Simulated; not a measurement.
## Cu: equation of state with BLYP

Crystal: Cu.

```
Cu
1.0
    -1.44279    1.44279    1.37608
     1.44279   -1.44279    1.37608
     1.44279    1.44279   -1.37608
Cu
1
Cartesian
  0.0000 0.0000 0.0000
```

This isn't the form of Cu at room conditions, which is fcc.

| Item | Value |
| --- | --- |
| Program | unnamed code |
| Task | equation of state |
| Functional | BLYP |
| Potentials or basis | all-electron LAPW, scalar-relativistic |
| Basis error allowed | 0.001 eV/atom |
| k mesh | 10 × 10 × 10 |
| Occupations | cold, width 0.1 eV |
| Spin | non-collinear spin, ferromagnetic start |
| Starting moments | [[0.6, 0.0, 0.0]] μB |

| Property | Result |
| --- | --- |
| Equilibrium volume | 12.78 Å³/atom (rough: see the caveat) |
| Bulk modulus at fixed shape and positions | 111 GPa (rough) |

Energy against volume, from the lowest point:
```
volume (Å³/atom)  energy (meV/atom)
          10.771             142.70
          11.000             104.33
          11.229              72.66
          11.458              47.00
          11.687              26.69
          11.916              11.19
          12.146               0.00
```

All runs of the series together: 3.6 min on 1 thread of Intel(R) Xeon(R) 6975P-C (Granite Rapids), on a shared host.

Caveat: the minimum lies near or beyond the end of the volumes run; the program listed the state as in doubt; the cell was scaled at fixed shape and fractional positions, which overstates the stiffness of a crystal with free parameters, most of all of layers and chains; the starting moments weren't kept.
